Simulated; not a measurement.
# NMR crystallography of ZrMo2O8: given against relaxed positions

Start: a COD entry.

Space group C2/c (No. 15); a = 11.4330, b = 7.9350, c = 7.4600 Å, β = 122.32°.

```csv
site,Wyckoff,site symmetry,x,y,z
Zr,4e,2,0.5000,0.4822,0.7500
Mo,8f,1,0.7149,0.7793,0.7577
O7,8f,1,0.6293,0.9625,0.6677
O11,8f,1,0.6531,0.6635,0.9378
O15,8f,1,0.3501,0.3003,0.7119
O19,8f,1,0.5921,0.6148,0.5772
```

One atom of each set is listed; the run and its k-mesh use a cell of 22 atoms with edges of 6.96, 6.96, 7.46 Å.

The numbers come from a DFT calculation (PBE, plane waves and PAW, scalar-relativistic, 420 eV cutoff, Γ-centred 4×4×4 k-points, Fermi–Dirac smearing 0.02 eV).

The largest force at the start is 0.79 eV/Å. Relaxing the ions at fixed cell moves them by 0.054 Å at most (atom 16, O) and 0.030 Å rms. End positions:

Zr (0.5000, 0.4797, 0.7500)
Mo (0.7161, 0.7795, 0.7574)
O7 (0.6297, 0.9635, 0.6634)
O11 (0.6533, 0.6646, 0.9388)
O15 (0.3532, 0.2958, 0.7109)
O19 (0.5930, 0.6134, 0.5798)

```
site  moved (Å)                          first shell before                           first shell after  V_zz before (10²¹ V/m²)  η before
  Zr      0.020                          8 O at 2.12–2.31 Å                          8 O at 2.12–2.30 Å                     4.28      0.76
  Mo      0.014                          5 O at 1.68–2.04 Å                          5 O at 1.69–2.05 Å                   -14.72      0.65
  O7      0.036                              1 Mo at 1.68 Å                              1 Mo at 1.69 Å                     1.97      0.40
 O11      0.011         2 Mo at 1.99–2.04 Å, 1 Zr at 2.12 Å         2 Mo at 1.99–2.05 Å, 1 Zr at 2.14 Å                    -3.39      0.87
 O15      0.054  1 Mo at 1.76 Å, 1 Zr at 2.14 Å, angle 140°  1 Mo at 1.78 Å, 1 Zr at 2.12 Å, angle 137°                    -4.21      0.22
 O19      0.020         1 Mo at 1.86 Å, 2 Zr at 2.22–2.31 Å         1 Mo at 1.87 Å, 2 Zr at 2.22–2.30 Å                    -4.31      0.98
```

(1) What are V_zz and η after the relaxation?

Results:

(1) 

| site | V_zz after | η after | change of V_zz |
| --- | --- | --- | --- |
| Zr | 3.90 | 0.33 | -0.38 |
| Mo | -13.57 | 0.64 | +1.15 |
| O7 | 1.73 | 0.49 | -0.24 |
| O11 | -3.53 | 0.90 | -0.14 |
| O15 | -4.11 | 0.15 | +0.10 |
| O19 | 4.38 | 0.97 | – |

The largest change of V_zz along a kept axis is on Mo, from -14.72 to -13.57. In per cent, |V_zz| changes by -9 on Zr, -8 on Mo, -12 to +4 on O (all sites that start above 0.5, bar those whose gradient vanishes or changes sign or whose main axis turns by over 40°). Where |V_zz| stays above 0.1 and the axes keep their order, η moves most on Zr, from 0.76 to 0.33. On O19 the largest principal value lies along another axis in the second run, so the two V_zz can't be compared directly.

Without spin–orbit coupling (the program notes it for Mo and Zr) the gradients can shift by some per cent, and by up to a factor of two, as the program warns.
Before: At this cell the PBE pressure is 6 GPa, so with PBE the cell would grow if it were relaxed.

Run times: of two timed runs behind this (inputs of 22 atoms), the shorter took 2.3 min of wall time and the longer 9.6 min, on one thread of Arm Neoverse N1. Launch command: `dft run input.yaml --threads 1 --pin off --max-ram 3072MiB --backend cpu --events-out ev --progress --plain --runs-dir out`. The hosts were shared, and the program was a development build.
